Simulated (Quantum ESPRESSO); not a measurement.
# LaBi (Fm-3m) in Quantum ESPRESSO: further runs, part 2 of 3

Quantum ESPRESSO 7.5.

## Step 3: Phonons, LDA

File pw.in:

```
&CONTROL
  calculation = 'scf'
  prefix = 'pwscf'
  outdir = './tmp'
  pseudo_dir = './pseudo'
  tprnfor = .true.
  tstress = .true.
  disk_io = 'low'
/
&SYSTEM
  ibrav = 0
  nat = 2
  ntyp = 2
  ecutwfc = 50
  ecutrho = 300
  nbnd = 20
  occupations = 'smearing'
  smearing = 'gaussian'
  degauss = 0.01469973
/
&ELECTRONS
  conv_thr = 4d-10
  electron_maxstep = 120
  mixing_beta = 0.5
/
ATOMIC_SPECIES
Bi   208.9804 Bi.LDA_PW-JTH.UPF
La   138.9055 La.LDA_PW-JTH.UPF
CELL_PARAMETERS angstrom
   0.0000000000    3.2825000000    3.2825000000
   3.2825000000    0.0000000000    3.2825000000
   3.2825000000    3.2825000000    0.0000000000
ATOMIC_POSITIONS crystal
Bi     0.5000000000    0.5000000000    0.5000000000
La     0.0000000000    0.0000000000    0.0000000000
K_POINTS automatic
7 7 7 0 0 0
```

File relax.in:

```
&CONTROL
  calculation = 'vc-relax'
  prefix = 'pwscf'
  outdir = './tmp'
  pseudo_dir = './pseudo'
  tprnfor = .true.
  tstress = .true.
  disk_io = 'low'
  nstep = 40
  forc_conv_thr = 0.0001
  etot_conv_thr = 1d-06
/
&SYSTEM
  ibrav = 0
  nat = 2
  ntyp = 2
  ecutwfc = 50
  ecutrho = 300
  nbnd = 20
  occupations = 'smearing'
  smearing = 'gaussian'
  degauss = 0.01469973
/
&ELECTRONS
  conv_thr = 4d-10
  electron_maxstep = 120
  mixing_beta = 0.5
/
&IONS
  ion_dynamics = 'bfgs'
/
&CELL
  cell_dynamics = 'bfgs'
  press = 0
  press_conv_thr = 0.2
/
ATOMIC_SPECIES
Bi   208.9804 Bi.LDA_PW-JTH.UPF
La   138.9055 La.LDA_PW-JTH.UPF
CELL_PARAMETERS angstrom
   0.0000000000    3.2825000000    3.2825000000
   3.2825000000    0.0000000000    3.2825000000
   3.2825000000    3.2825000000    0.0000000000
ATOMIC_POSITIONS crystal
Bi     0.5000000000    0.5000000000    0.5000000000
La     0.0000000000    0.0000000000    0.0000000000
K_POINTS automatic
7 7 7 0 0 0
```

File scf2.in:

```
&CONTROL
  calculation = 'scf'
  prefix = 'pwscf'
  outdir = './tmp'
  pseudo_dir = './pseudo'
  tprnfor = .true.
  tstress = .true.
  disk_io = 'low'
/
&SYSTEM
  ibrav = 0
  nat = 2
  ntyp = 2
  ecutwfc = 50
  ecutrho = 300
  nbnd = 20
  occupations = 'smearing'
  smearing = 'gaussian'
  degauss = 0.01469973
/
&ELECTRONS
  conv_thr = 1d-13
  electron_maxstep = 120
  mixing_beta = 0.5
  startingpot = 'file'
  startingwfc = 'file'
/
ATOMIC_SPECIES
Bi   208.9804 Bi.LDA_PW-JTH.UPF
La   138.9055 La.LDA_PW-JTH.UPF
CELL_PARAMETERS angstrom
   0.0000000000    3.2473489858    3.2473489858
   3.2473489858    0.0000000000    3.2473489858
   3.2473489858    3.2473489858    0.0000000000
ATOMIC_POSITIONS crystal
Bi     0.5000000000    0.5000000000    0.5000000000
La     0.0000000000    0.0000000000    0.0000000000
K_POINTS automatic
7 7 7 0 0 0
```

File ph.in:

```
phonons of LaBi
&INPUTPH
  prefix = 'pwscf'
  outdir = './tmp'
  tr2_ph = 1d-16
  fildyn = 'dyn'
  niter_ph = 60
  alpha_mix(1) = 0.4
/
0.0000000000 0.0000000000 0.0000000000
```

File dynmat.in:

```
&INPUT
  fildyn = 'dyn'
  asr = 'crystal'
  filout = 'dynmat.disp'
  fileig = 'dynmat.eig'
/
```

Potentials or basis: JTH 2.0 LDA.

Command:

```sh
> OMP_NUM_THREADS=1 pw.x -in pw.in > pw.out
> OMP_NUM_THREADS=1 pw.x -in relax.in > relax.out
> OMP_NUM_THREADS=1 pw.x -in scf2.in > scf2.out
> OMP_NUM_THREADS=1 ph.x -in ph.in > ph.out
> OMP_NUM_THREADS=1 dynmat.x -in dynmat.in > dynmat.out
```

pw.out:

```text
This program is part of the open-source Quantum ESPRESSO suite
     for quantum simulation of materials; please cite
         "P. Giannozzi et al., J. Phys.:Condens. Matter 21 395502 (2009);
         "P. Giannozzi et al., J. Phys.:Condens. Matter 29 465901 (2017);
         "P. Giannozzi et al., J. Chem. Phys. 152 154105 (2020);
     in publications or presentations arising from this work. More details at

     file Bi.LDA_PW-JTH.UPF: wavefunction(s)  6S 0S 6P 0P 5D 0D renormalized
     file La.LDA_PW-JTH.UPF: wavefunction(s)  5S 6S 5P 0P 5D 0D 4F 0F renormalized
     Message from routine setup:
     using ibrav=0 with symmetry is DISCOURAGED, use correct ibrav instead

     G-vector sticks info
     --------------------
     sticks:   dense  smooth     PW     G-vecs:    dense   smooth      PW
     Sum        1585    1069    313                41703    22899    3695

     Using Slab Decomposition

     bravais-lattice index     =            0
     lattice parameter (alat)  =       8.7724  a.u.
     unit-cell volume          =     477.3543 (a.u.)^3
     number of atoms/cell      =            2
     number of atomic types    =            2
     number of electrons       =        26.00
     number of Kohn-Sham states=           20
     kinetic-energy cutoff     =      50.0000  Ry
     charge density cutoff     =     300.0000  Ry
     scf convergence threshold =      4.0E-10
     mixing beta               =       0.5000
     number of iterations used =            8  plain     mixing
     Exchange-correlation= SLA PW NOGX NOGC
                           (   1   4   0   0   0   0   0)

     celldm(1)=   8.772404  celldm(2)=   0.000000  celldm(3)=   0.000000
     celldm(4)=   0.000000  celldm(5)=   0.000000  celldm(6)=   0.000000

     crystal axes: (cart. coord. in units of alat)
               a(1) = (   0.000000   0.707107   0.707107 )
               a(2) = (   0.707107   0.000000   0.707107 )
               a(3) = (   0.707107   0.707107   0.000000 )

     reciprocal axes: (cart. coord. in units 2 pi/alat)
               b(1) = ( -0.707107  0.707107  0.707107 )
               b(2) = (  0.707107 -0.707107  0.707107 )
               b(3) = (  0.707107  0.707107 -0.707107 )

     PseudoPot. # 1 for Bi read from file:
     Bi.LDA_PW-JTH.UPF
     Pseudo is Projector augmented-wave + core cor, Zval = 15.0
     Generated using ATOMPAW code
     Shape of augmentation charge: BESSEL
     Using radial grid of 1131 points,  6 beta functions with:
                l(1) =   0
                l(2) =   0
                l(3) =   1
                l(4) =   1
                l(5) =   2
                l(6) =   2
     Q(r) pseudized with 0 coefficients

     PseudoPot. # 2 for La read from file:
     La.LDA_PW-JTH.UPF
     Pseudo is Projector augmented-wave + core cor, Zval = 11.0
     Generated using ATOMPAW code
     Shape of augmentation charge: SINC**2
     Using radial grid of 1101 points,  8 beta functions with:
                l(1) =   0
                l(2) =   0
                l(3) =   1
                l(4) =   1
                l(5) =   2
                l(6) =   2
                l(7) =   3
                l(8) =   3
     Q(r) pseudized with 0 coefficients

     atomic species   valence    mass     pseudopotential
     Bi               15.00   208.98040     Bi( 1.00)
     La               11.00   138.90550     La( 1.00)

     48 Sym. Ops., with inversion, found

   Cartesian axes

     site n.     atom                  positions (alat units)
         1        Bi     tau(   1) = (   0.7071068   0.7071068   0.7071068  )
         2        La     tau(   2) = (   0.0000000   0.0000000   0.0000000  )

     number of k points=    20  Gaussian smearing, width (Ry)=  0.0147
                       cart. coord. in units 2pi/alat
        k(    1) = (   0.0000000   0.0000000   0.0000000), wk =   0.0058309
        k(    2) = (   0.1010153   0.1010153  -0.1010153), wk =   0.0466472
        k(    3) = (   0.2020305   0.2020305  -0.2020305), wk =   0.0466472
        k(    4) = (   0.3030458   0.3030458  -0.3030458), wk =   0.0466472
        k(    5) = (   0.2020305  -0.0000000   0.0000000), wk =   0.0349854
        k(    6) = (   0.3030458   0.1010153  -0.1010153), wk =   0.1399417
[... 12 lines left out ...]
        k(   19) = (  -0.1010153  -0.5050763   0.7071068), wk =   0.1399417
        k(   20) = (   0.0000000  -0.4040610   0.6060915), wk =   0.1399417

     Dense  grid:    41703 G-vectors     FFT dimensions: (  50,  50,  50)

     Smooth grid:    22899 G-vectors     FFT dimensions: (  40,  40,  40)

     Check: negative core charge=   -0.000004

     Initial potential from superposition of free atoms

     starting charge      25.9921, renormalised to      26.0000
     Starting wfcs are   50 randomized atomic wfcs

     Self-consistent Calculation

     iteration #  1     ecut=    50.00 Ry     beta= 0.50
     Davidson diagonalization with overlap
     ethr =  1.00E-02,  avg # of iterations =  1.9

     Threshold (ethr) on eigenvalues was too large:
     Diagonalizing with lowered threshold

     Davidson diagonalization with overlap
     ethr =  9.92E-05,  avg # of iterations =  4.2

     total energy              =   -1329.07755905 Ry
     estimated scf accuracy    <       0.02240188 Ry

     iteration #  2     ecut=    50.00 Ry     beta= 0.50
     Davidson diagonalization with overlap
     ethr =  8.62E-05,  avg # of iterations =  2.3
[... 50 lines left out ...]
     total energy              =   -1329.07944088 Ry
     estimated scf accuracy    <          9.6E-10 Ry

     iteration # 10     ecut=    50.00 Ry     beta= 0.50
     Davidson diagonalization with overlap
     ethr =  3.69E-12,  avg # of iterations =  8.8

     End of self-consistent calculation

          k = 0.0000 0.0000 0.0000 (  2741 PWs)   bands (ev):

   -22.7790 -11.6458 -11.6458 -11.5900 -11.5900 -11.5900  -6.3494  -6.3494
    -6.3494  -0.5938  10.2026  10.2026  10.2026  11.1741  11.1741  11.1741
    11.6905  12.0021  12.0022  12.0553

          k = 0.1010 0.1010-0.1010 (  2818 PWs)   bands (ev):

   -22.7759 -11.6496 -11.6496 -11.5902 -11.5891 -11.5891  -6.4207  -6.3421
    -6.3421  -0.4086   9.0904   9.6130   9.6130  11.1803  11.3703  11.3703
    11.8605  11.9794  11.9795  12.0575
[... 7 lines left out ...]
          k = 0.3030 0.3030-0.3030 (  2863 PWs)   bands (ev):

   -22.7633 -11.6647 -11.6647 -11.5902 -11.5842 -11.5842  -6.6827  -6.3124
    -6.3124   0.4008   6.7669   8.3653   8.3653  11.5693  11.8097  11.8097
    11.9925  11.9925  12.0262  12.0662

          k = 0.2020-0.0000 0.0000 (  2826 PWs)   bands (ev):

   -22.7749 -11.6541 -11.6451 -11.5910 -11.5884 -11.5884  -6.3950  -6.3649
    -6.3649  -0.3740   8.6355   9.8426   9.8426  10.7271  11.6131  11.6131
    11.8668  11.9131  11.9661  12.1066

          k = 0.3030 0.1010-0.1010 (  2849 PWs)   bands (ev):

   -22.7695 -11.6589 -11.6483 -11.5910 -11.5864 -11.5859  -6.5098  -6.3678
    -6.3466  -0.0939   7.8142   9.0885   9.3286  10.8236  11.7318  11.7804
    11.9254  11.9655  11.9688  12.0978
[... 19 lines left out ...]
          k =-0.0000-0.2020 0.2020 (  2838 PWs)   bands (ev):

   -22.7716 -11.6582 -11.6490 -11.5901 -11.5878 -11.5872  -6.4840  -6.3820
    -6.3165  -0.1681   8.1532   8.9695   9.3568  11.3402  11.4088  11.7384
    11.9170  11.9470  11.9947  12.0663

          k = 0.4041-0.0000 0.0000 (  2862 PWs)   bands (ev):

   -22.7667 -11.6547 -11.6430 -11.5927 -11.5837 -11.5837  -6.4891  -6.4019
    -6.4019  -0.1058   7.7176   9.6196   9.6196  10.1195  11.8635  11.8636
    11.8683  11.9104  11.9796  12.2513

          k = 0.5051 0.1010-0.1010 (  2858 PWs)   bands (ev):

   -22.7625 -11.6482 -11.6463 -11.5924 -11.5821 -11.5814  -6.5587  -6.4145
    -6.4025  -0.0118   7.7763   8.9217   9.3037  10.4875  11.8509  11.8667
    11.9194  11.9245  12.0082  12.1539

          k =-0.1010-0.5051 0.5051 (  2854 PWs)   bands (ev):

   -22.7602 -11.6554 -11.6448 -11.5897 -11.5832 -11.5810  -6.5850  -6.4590
    -6.3692   0.1354   7.6755   8.4390   8.8032  11.1267  11.8109  11.8148
    11.9269  11.9545  12.0190  12.0730

          k = 0.0000-0.4041 0.4041 (  2850 PWs)   bands (ev):

   -22.7614 -11.6632 -11.6469 -11.5865 -11.5863 -11.5829  -6.5787  -6.4709
    -6.3269   0.2284   7.2957   8.4949   8.5721  11.6851  11.7070  11.7336
    11.9110  11.9820  12.0163  12.0432

          k = 0.6061-0.0000 0.0000 (  2842 PWs)   bands (ev):

   -22.7608 -11.6412 -11.6371 -11.5940 -11.5793 -11.5793  -6.5608  -6.4336
    -6.4336  -0.1543   8.2032   9.6667   9.6667   9.7606  11.8533  11.8852
    11.9193  11.9193  12.0141  12.3947

          k =-0.0000-0.6061 0.6061 (  2858 PWs)   bands (ev):

   -22.7598 -11.6453 -11.6354 -11.5930 -11.5799 -11.5792  -6.5575  -6.4693
    -6.4189  -0.0917   8.3866   8.7934   9.3716  10.3766  11.8405  11.8682
    11.9221  11.9330  12.0177  12.1839

          k = 0.4041 0.2020 0.0000 (  2857 PWs)   bands (ev):

   -22.7648 -11.6595 -11.6477 -11.5906 -11.5845 -11.5838  -6.5526  -6.4225
    -6.3406   0.0696   7.5104   8.7706   8.9765  11.0341  11.8119  11.8356
    11.8974  11.9698  12.0003  12.0831

          k =-0.2020-0.4041 0.6061 (  2842 PWs)   bands (ev):

   -22.7611 -11.6597 -11.6473 -11.5885 -11.5851 -11.5815  -6.6000  -6.4324
    -6.3550   0.1976   7.4100   8.4791   8.6481  11.4030  11.7290  11.8443
    11.9187  11.9791  12.0181  12.0513

          k =-0.1010-0.5051 0.7071 (  2860 PWs)   bands (ev):

   -22.7602 -11.6507 -11.6382 -11.5915 -11.5823 -11.5794  -6.5533  -6.4571
    -6.4187  -0.0026   8.1065   8.7728   8.8610  10.8781  11.7992  11.8827
    11.9053  11.9493  12.0161  12.1086

          k = 0.0000-0.4041 0.6061 (  2841 PWs)   bands (ev):

   -22.7595 -11.6564 -11.6378 -11.5883 -11.5852 -11.5793  -6.5220  -6.5118
    -6.4020   0.0927   7.9574   8.4692   8.6779  11.3591  11.6645  11.8764
    11.9049  11.9690  12.0180  12.0524

     the Fermi energy is     9.9487 ev

!    total energy              =   -1329.07944088 Ry
     total all-electron energy =     -1329.079441 Ry
     estimated scf accuracy    <          1.1E-10 Ry
     smearing contrib. (-TS)   =      -0.00044903 Ry
     internal energy E=F+TS    =   -1329.07899185 Ry

     The total energy is F=E-TS. E is the sum of the following terms:
     one-electron contribution =     -57.95797035 Ry
     hartree contribution      =      49.58628323 Ry
     xc contribution           =     -34.78122244 Ry
     ewald contribution        =    -156.85684119 Ry
     one-center paw contrib.   =   -1129.06924110 Ry

     convergence has been achieved in  10 iterations

     Forces acting on atoms (cartesian axes, Ry/au):

     atom    1 type  1   force =    -0.00000000    0.00000000   -0.00000000
     atom    2 type  2   force =     0.00000000    0.00000000   -0.00000000

     Total force =     0.000000     Total SCF correction =     0.000000

     Computing stress (Cartesian axis) and pressure

          total   stress  (Ry/bohr**3)                   (kbar)     P=      -17.05
  -0.00011591   0.00000000   0.00000000          -17.05        0.00        0.00
   0.00000000  -0.00011591   0.00000000            0.00      -17.05        0.00
   0.00000000   0.00000000  -0.00011591            0.00        0.00      -17.05

=------------------------------------------------------------------------------=
   JOB DONE.
=------------------------------------------------------------------------------=
```

Wall time 14 min (1 thread of Arm Neoverse V2, shared host); peak memory 0.45 GiB.

Results:

* Free energy: -18083.0560 eV
* Relaxed volume: 34.24 Å³/atom
* Relaxed cell: a = 4.592 Å, b = 4.592 Å, c = 4.592 Å, α = 60.00°, β = 60.00°, γ = 60.00°
* Space group after relaxing (to 0.05 Å): Fm-3m (No. 225)
* Pressure after relaxing: 0.0 GPa
* Band gap on the k mesh: none (metal or under the smearing width)
* Highest phonon frequency at Γ: 112 cm⁻¹

Step by step:
```
step  energy change (eV)  largest force (eV/Å)  pressure (GPa)  volume (Å³)
   1              0.0000                0.0000           -1.71        70.74
   2             -0.0057                0.0000           -1.28        70.12
   3             -0.0111                0.0000           -0.59        69.21
   4             -0.0124                0.0000            0.02        68.46
   5             -0.0124                0.0000            0.00        68.49
```

Final structure:
```
CELL_PARAMETERS angstrom
0.00000 3.24735 3.24735
3.24735 0.00000 3.24735
3.24735 3.24735 0.00000
ATOMIC_POSITIONS crystal
Bi 0.50000 0.50000 0.50000
La 0.00000 0.00000 0.00000
```

Levels at points of the mesh, in eV from the Fermi level:
| k point | band 11 | band 12 | band 13 | band 14 | band 15 | band 16 |
| --- | --- | --- | --- | --- | --- | --- |
| (0.00, 0.00, 0.00) | 0.28 | 0.28 | 0.28 | 1.24 | 1.24 | 1.24 |

Phonon frequencies in cm⁻¹ (negative: imaginary):
```tsv
q point	frequencies
(0.000, 0.000, 0.000)	-1 -1 -1 112 112 112
```

Optical modes at Γ, degenerate ones joined:
```csv
cm⁻¹,components,symmetry,active in
112,3,T1u,IR
```

Caveat: spin-orbit coupling is left out, which moves the levels of the heavy elements.

[end of part 2 of 3]
